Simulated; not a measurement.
CuPd: a run of the program with trial settings.

```yaml
crystal:
  lattice:
    - [2.988, 0.0, 0.0]
    - [0.0, 2.988, 0.0]
    - [0.0, 0.0, 2.988]
  atoms:
    - { symbol: Cu, position: [0.0, 0.0, 0.0] }
    - { symbol: Pd, position: [0.5, 0.5, 0.5] }
basis:
  ecutwfc: 420
  ecutrho_ratio: 8
kpoints:
  mp_grid: { grid: [6, 6, 6] }
hamiltonian:
  xc: pbe
scf:
  occupations: { method: gaussian, width: 0.1 }
output:
  forces: true
  stress: true
  eigenvalues: true
```

Command:

```bash
dft run input.yaml --threads 1 --pin off --max-ram 1331MiB --backend cpu --events-out ev --progress --plain --runs-dir out
```

From the log (HF is the Harris–Foulkes energy, dr2 the density residual in eV):

```text
Pseudopotential: Cu, paw, valence charge 19, recommended cutoff 420 eV (normal)
Pseudopotential: Pd, paw, valence charge 18, recommended cutoff 420 eV (normal)
Crystal: 2 atoms, lattice volume = 26.677 Å³
Basis set: ecut = 420 eV, 485 PW (Γ), exchange–correlation on 60×60×60 points (8 copies of the dense FFT grid, shifted against one another)
Bands: 23, of which v1, the nominal top of the filled ones, is band 19 counted from 1 (18 counted from 0)
Symmetry: 48 space group operations
Space group: Pm-3m (ITA 221), of the structure as read, at distance tolerance 3.0e-5 Å
k-points: 20 of 216
Initial density: superposition of atomic densities, corrected by the library's trained network
SCF iter   1: HF=-13598.257113 eV  Δρ=8.89e-3  dr2=1.43e-2
SCF iter   2: HF=-13598.254541 eV  Δρ=1.62e-3  dr2=2.96e-4
SCF iter   3: HF=-13598.254513 eV  Δρ=8.91e-4  dr2=1.01e-4
SCF iter   4: HF=-13598.254520 eV  Δρ=1.23e-4  dr2=3.55e-6
SCF iter   5: HF=-13598.254512 eV  Δρ=1.94e-5  dr2=2.50e-8
SCF iter   6: F=-13598.254512 eV  HF=-13598.254512 eV  Δρ=2.65e-6  dr2=4.80e-10
SCF 1 converged in 6 iterations: F = -13598.254512 eV  dr2 = 4.80e-10
SCF converged after 6 iterations
Free energy (F): -13598.254512 eV
E sigma→0 (E₀):  -13598.254109 eV
Entropy (-TS):   -0.000807 eV (-0.403 meV/atom)
Fermi energy:    18.186366 eV
--- Forces (eV/Å), atoms counted from 1 ---
  atom   1  Cu    -0.00000000     0.00000000     0.00000000
  atom   2  Pd     0.00000000     0.00000000     0.00000000
--- Stress (GPa, compression-positive) ---
        4.852623       0.000000       0.000000
        0.000000       4.852623       0.000000
        0.000000       0.000000       4.852623
  P = ⅓ Tr σ = 4.8526 GPa (48.526 kbar)
```

The inputs are trials, many of them unsound on purpose. Their numbers show the effect of the settings and aren't properties of the material.

Of two timed runs behind this (PBE single point; inputs of 2 atoms), the shorter took 2.1 s of wall time and the longer 2.6 s, on one thread (processor not recorded). The program was a development build.
